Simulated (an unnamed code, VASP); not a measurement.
NiO2: VASP beside the unnamed code

```xyz
9
Lattice="2.8136 0.0000 0.0000 -1.4068 2.4367 0.0000 0.0000 0.0000 25.8456" Properties=species:S:1:pos:R:3 pbc="T T T"
O     1.4068    2.4133    7.4833
O     1.4068    0.7889    9.3697
O     0.0000    1.5916   11.9810
O     1.4068    2.4038   13.8645
O     1.4068    0.7699   16.4759
O     0.0000    1.5821   18.3623
Ni    0.0000    1.6011    8.4284
Ni    1.4068    0.7794   12.9228
Ni    1.4068    2.3943   17.4172
```

Alike in both runs: functional PBE; dispersion D3(BJ); k mesh 12 × 12 × 1; occupations gaussian, width 0.05 eV; no spin polarisation.

The unnamed code relaxed the structure, and its values are those at the end. VASP's run is a single point on that final structure, the one shown.

|  | VASP | unnamed code |
| --- | --- | --- |
| version | VASP 6.6.1 | unnamed code |
| potentials or method | VASP PAW PBE potentials, release 64 (O, Ni) | scalar-relativistic, plane waves, PAW |
| plane-wave cutoff (eV) | 520 | 420 |
| valence electrons in the cell | 66 | 90 |

```tsv
	VASP	unnamed code	unnamed code less VASP
gap on the k mesh at the Fermi level (eV)	1.00	1.03	+0.029
least direct gap on the mesh (eV)	1.23	1.26	+0.028
rms of the force components (eV/Å)	0.032	0.001	-0.0313
```

The two sets of potentials don't hold the same shells in valence.

Spin polarisation is off, so any magnetic state and its effect on volume and gap are missing.
